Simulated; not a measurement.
# ScS (Fm-3m): equation of state with a fit

Where is the equilibrium volume of ScS (Fm-3m), and how stiff is it? Wanted for ScS (Fm-3m): an equation of state with a fit.

All numbers are computed with the Python package of the program. Level of theory: DFT PBEsol, plane waves, PAW.

## (1) The system

The structure is cubic, space group Fm-3m (No. 225). Conventional cell: a = 5.166 Å, b = 5.166 Å, c = 5.166 Å, α = 90.00°, β = 90.00°, γ = 90.00°. Sc (site symmetry m-3m) has 6 S at 2.58 Å as nearest neighbours. Around S (site symmetry m-3m) lie 6 Sc at 2.58 Å.

The script holds or builds the structure itself.

## (2) The script

File run_eos.py:

```python
# -*- coding: utf-8 -*-
"""Energy against volume for ScS, with a fit."""

import dft as az
import numpy as np

VECTORS = np.array([
    [0.0, 2.583, 2.583],
    [2.583, 0.0, 2.583],
    [2.583, 2.583, 0.0],
])
SITES = [
    ("Sc", (0.5, 0.5, 0.5)),
    ("S", (0.0, 0.0, 0.0)),
]


def make_crystal(cell):
    crystal = az.Crystal(lattice=az.Lattice.of(cell))
    for symbol, position in SITES:
        crystal = crystal.atom(symbol, position)
    return crystal


def main():
    # uniform scaling of the cell
    volumes, energies, pressures = [], [], []
    for scale in np.linspace(0.95, 1.07, 5):
        cell = VECTORS * scale ** (1 / 3)
        calculation = make_crystal(cell).calculation()
        calculation = calculation.functional("PBEsol")
        calculation = calculation.basis(420).occupations("fermi_dirac", width=0.05)
        calculation = calculation.kpoints(9, 9, 9)
        calculation = calculation.stress()
        r = calculation.run().report
        volumes.append(abs(np.linalg.det(cell)) / len(SITES))
        energies.append(r["free_energy_ev"] / len(SITES))
        pressures.append(np.trace(r["stress_gpa"]) / 3)
        print(f"V = {volumes[-1]:8.4f} A^3/atom  F = {energies[-1]:.5f} eV/atom  P = {pressures[-1]:8.3f} GPa")

    # third-order Birch-Murnaghan: a cubic in V^(-2/3)
    x = np.array(volumes) ** (-2 / 3)
    poly = np.polynomial.Polynomial.fit(x, energies, 3).convert()
    roots = poly.deriv().roots()
    x0 = min((r.real for r in roots if abs(r.imag) < 1e-9 and poly.deriv(2)(r.real) > 0), key=lambda r: abs(r - x.mean()))
    v0 = x0 ** -1.5
    b0 = 4 / 9 * poly.deriv(2)(x0) * v0 ** (-7 / 3) * 160.21766
    b1 = 4 + 2 / 3 * x0 * poly.deriv(3)(x0) / poly.deriv(2)(x0)
    print(f"V0 = {v0:.4f} A^3/atom, B0 = {b0:.1f} GPa, dB/dP = {b1:.2f}")


if __name__ == "__main__":
    main()
```

## (3) What the engine is handed

The package turns the script's settings into the engine's input (first run):

```yaml
crystal:
  lattice:
    - [0.0, 2.5392118797456957, 2.5392118797456957]
    - [2.5392118797456957, 0.0, 2.5392118797456957]
    - [2.5392118797456957, 2.5392118797456957, 0.0]
  atoms:
    - { symbol: Sc, position: [0.5, 0.5, 0.5] }
    - { symbol: S, position: [0.0, 0.0, 0.0] }
basis:
  ecutwfc: 420.0
kpoints:
  mp_grid:
    grid: [9, 9, 9]
hamiltonian:
  xc: pbesol
scf:
  occupations:
    method: fermi_dirac
    width: 0.05
output:
  stress: true
```

## (4) Running it

The run is started by

```sh
$ python run_eos.py
```

What it wrote:

```text
V =  16.3718 A^3/atom  F = -1500.13533 eV/atom  P =    4.778 GPa
V =  16.8888 A^3/atom  F = -1500.14445 eV/atom  P =    0.981 GPa
V =  17.4058 A^3/atom  F = -1500.14226 eV/atom  P =   -2.255 GPa
V =  17.9228 A^3/atom  F = -1500.13042 eV/atom  P =   -5.011 GPa
V =  18.4398 A^3/atom  F = -1500.11036 eV/atom  P =   -7.359 GPa
V0 = 17.0369 A^3/atom, B0 = 110.2 GPa, dB/dP = 4.29
```

Wall time 7.5 s (1 thread of Arm Neoverse V1, shared host); peak memory 0.37 GiB.

## (5) What changed from run to run

The engine's inputs for some of the other runs:

Run 2, against run 1:

```diff
@@ -3,3 +3,3 @@
-    - [0.0, 2.5392118797456957, 2.5392118797456957]
-    - [2.5392118797456957, 0.0, 2.5392118797456957]
-    - [2.5392118797456957, 2.5392118797456957, 0.0]
+    - [0.0, 2.565663907183651, 2.565663907183651]
+    - [2.565663907183651, 0.0, 2.565663907183651]
+    - [2.565663907183651, 2.565663907183651, 0.0]
```

Run 4, against run 1:

```diff
@@ -3,3 +3,3 @@
-    - [0.0, 2.5392118797456957, 2.5392118797456957]
-    - [2.5392118797456957, 0.0, 2.5392118797456957]
-    - [2.5392118797456957, 2.5392118797456957, 0.0]
+    - [0.0, 2.616990740067518, 2.616990740067518]
+    - [2.616990740067518, 0.0, 2.616990740067518]
+    - [2.616990740067518, 2.616990740067518, 0.0]
```

Run 5, against run 1:

```diff
@@ -3,3 +3,3 @@
-    - [0.0, 2.5392118797456957, 2.5392118797456957]
-    - [2.5392118797456957, 0.0, 2.5392118797456957]
-    - [2.5392118797456957, 2.5392118797456957, 0.0]
+    - [0.0, 2.641915961531062, 2.641915961531062]
+    - [2.641915961531062, 0.0, 2.641915961531062]
+    - [2.641915961531062, 2.641915961531062, 0.0]
```

## (6) The engine's runs

The 5 runs, in the order started:

```tsv
run	volume (Å³/atom)	energy from run 2 (meV/atom)	pressure (GPa)	SCF cycles	CPU time (s)
1	16.372	9.13	4.78	6	1.2
2	16.889	0.00	0.98	6	1.1
3	17.406	2.19	-2.25	6	1.3
4	17.923	14.04	-5.01	7	1.4
5	18.440	34.10	-7.36	7	1.4
```

Energies are free energies F = E - TS of the smeared occupations. 

## (7) Outcome

```
                      quantity           value
                 runs compared               5
               range of energy  34.10 meV/atom
lowest point, volume (Å³/atom)          16.889
      equilibrium volume (fit)   17.04 Å³/atom
            bulk modulus (fit)         110 GPa
```

A third-order Birch-Murnaghan fit through the 5 points has its minimum at 17.04 Å³ an atom, 1.1 % below the typed cell, with a bulk modulus of 110 GPa and dB/dP = 4.3. From that minimum the energy rises by 9.6 meV an atom on the compressed side and 34.5 meV on the expanded side. No spin polarisation was allowed. The mesh is modest for a metal, so energies can be off by several to tens of meV an atom and pressures by half a GPa or more; differences at equal mesh fare better. Pressure is positive in compression.
